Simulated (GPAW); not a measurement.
Input of a GPAW 26.7.0 run:

The input run.py:

```python
from ase import Atoms
from ase.dft.bandgap import bandgap
from ase.io import write
from ase.units import Bohr, GPa
from gpaw import GPAW, PW
from gpaw.elf import elf_from_dft_calculation

atoms = Atoms(['La', 'P'],
              cell=[[0.0, 3.0125, 3.0125],
                    [3.0125, 0.0, 3.0125],
                    [3.0125, 3.0125, 0.0]],
              scaled_positions=[[0.0, 0.0, 0.0],
                                [0.5, 0.5, 0.5]],
              pbc=True)

calc = GPAW(mode=PW(800),
            xc='MGGA_X_R2SCAN+MGGA_C_R2SCAN',
            kpts={'size': (6, 6, 6), 'gamma': True},
            occupations={'name': 'fermi-dirac', 'width': 0.05},
            nbands=20,
            convergence={'density': 1e-05, 'energy': 1e-05},
            maxiter=150,
            txt='gpaw.txt')
atoms.calc = calc
energy = atoms.get_potential_energy()
forces = atoms.get_forces()
stress = atoms.get_stress()
calc.write('gs.gpw')
write('result.traj', atoms)
print(f'Energy: {energy:.6f} eV')
print('Forces (eV/A):')
print(forces.round(4))
print('Stress (GPa):', (stress / GPa).round(3))
print('Fermi level:', round(calc.get_fermi_level(), 4), 'eV')
print(f'Gap: {bandgap(calc)[0]:.4f} eV, direct: {bandgap(calc, direct=True)[0]:.4f} eV')

# fields on the real-space grid
write('density.cube', atoms, data=calc.get_pseudo_density() * Bohr**3)
write('potential.cube', atoms, data=calc.get_electrostatic_potential())
write('elf.cube', atoms, data=elf_from_dft_calculation(calc).data)

path = atoms.cell.bandpath('GXWKGLUWLK,UX', npoints=60, eps=1e-4)
bs_calc = calc.fixed_density(kpts=path, symmetry='off', nbands=33,
                             convergence={'bands': 'CBM+6.0', 'eigenstates': 1e-6}, txt='bands.txt')
bs = bs_calc.band_structure()
bs.write('bs.json')
print(f'Gap on the path: {bandgap(bs_calc)[0]:.4f} eV')
```

Potentials or basis: GPAW PAW data sets (gpaw-data 1.2.1), pw.

The run is started by

```bash
$ OMP_NUM_THREADS=1 python run.py
```

Problem. Estimate the band gap along the path.

Solution. 0.04 eV, indirect (least direct gap 0.27 eV).

Problem. What does it give for the pressure?

Solution. 2.0 GPa.

Problem. What does it give for the band gap on the k mesh?

Solution. 0.04 eV, indirect (least direct gap 0.27 eV).

Levels at the corners of the path, in eV from the valence-band top:
| point | band 4 | band 5 | band 6 | band 7 | band 8 | band 9 | band 10 | band 11 | band 12 | band 13 |
| --- | --- | --- | --- | --- | --- | --- | --- | --- | --- | --- |
| Γ | -16.00 | -9.67 | 0.00 | 0.00 | 0.00 | 1.95 | 1.95 | 1.95 | 2.77 | 2.77 |
| X | -16.20 | -9.31 | -1.04 | -0.23 | -0.23 | 0.04 | 3.38 | 3.42 | 3.50 | 3.50 |
| W | -16.26 | -8.89 | -1.84 | -1.10 | -1.10 | 2.51 | 2.51 | 3.45 | 3.45 | 3.49 |
| K | -16.15 | -8.92 | -1.72 | -1.12 | -1.08 | 1.56 | 3.27 | 3.29 | 3.45 | 3.49 |
| Γ | -16.00 | -9.67 | 0.00 | 0.00 | 0.00 | 1.95 | 1.95 | 1.95 | 2.77 | 2.77 |
| L | -16.05 | -8.13 | -3.19 | -1.87 | -1.87 | 2.88 | 3.21 | 3.21 | 3.52 | 3.52 |
| U | -16.15 | -8.92 | -1.72 | -1.12 | -1.08 | 1.56 | 3.27 | 3.29 | 3.45 | 3.49 |
| W | -16.26 | -8.89 | -1.84 | -1.10 | -1.10 | 2.51 | 2.51 | 3.45 | 3.45 | 3.49 |
| L | -16.05 | -8.13 | -3.19 | -1.87 | -1.87 | 2.88 | 3.21 | 3.21 | 3.52 | 3.52 |
| K | -16.15 | -8.92 | -1.72 | -1.12 | -1.08 | 1.56 | 3.27 | 3.29 | 3.45 | 3.49 |
| U | -16.15 | -8.92 | -1.72 | -1.12 | -1.08 | 1.56 | 3.27 | 3.29 | 3.45 | 3.49 |
| X | -16.20 | -9.31 | -1.04 | -0.23 | -0.23 | 0.04 | 3.38 | 3.42 | 3.50 | 3.50 |

Caveat: one-centre terms of the f shell are cut off; the PAW data sets were made with another functional, which shifts forces and pressure a little; spin-orbit coupling is left out, which moves the levels of the heavy elements. r2SCAN opens gaps a little over a GGA but as a rule still falls short of measured ones.

Cost: the r2SCAN band structure behind this (2 atoms in its input) took 3.5 min of wall time on one thread of Arm Neoverse V2. The host was shared with other jobs.
